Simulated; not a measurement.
# BaMoO3: how the free axis answers a strain

BaMoO3, Pm-3m, a = 4.060 Å. The structure is a Materials Project entry; whether it is the stable form wasn't checked. The program: PBE, PAW, 420 eV, Γ-centred 10×10×10 mesh on 5 atoms, Gaussian smearing 0.10 eV; no spin polarisation. Series: biaxial strain in the a-b plane, c and atoms relaxed; x is the strain in per cent. y is the change of c in per cent of 4.060 Å.

| x (%) | y (%) |
| --- | --- |
| -6.0 | ? |
| -4.0 | 4.15 |
| -2.0 | 1.70 |
| 0.0 | 0.00 |
| 2.0 | -1.65 |
| 4.0 | -2.67 |
| 6.0 | -3.47 |

Task: Fit y = c1 x + c2 x² to the other rows, say what c1 measures, and predict the missing y.

Result: Least squares on the rows shown. y = −0.8479 x + 0.04462 x². With no stress along c, c1 = −2C12/C11 = -0.848. At x = -6.0 the fit asked for gives 6.69 %. The run gave 6.48 %, so the fit is 0.21 % too high, 2.1 % of the span of the series, against an rms of 0.10 % on the fitted rows. The row lies outside the fitted range. With a term in x³ added, a fit to the same known rows predicts 6.68 %, no real gain.

Spin polarisation was left out, and a magnetic state may lie lower.

Symmetry holds off the tilts and polar distortions that many cubic perovskites undergo.

Wall times with 5 atoms in the input, where recorded: PBE single point, 9.2 s on one thread of Intel Xeon Platinum 8259CL (Skylake/Cascade Lake); PBE cell relaxation (6 runs), 49 s to 1.8 min each on one thread of AMD EPYC 7R43 (Zen 3). Each time covers all that its run computed. The hosts were shared with other jobs. The program was a development build.
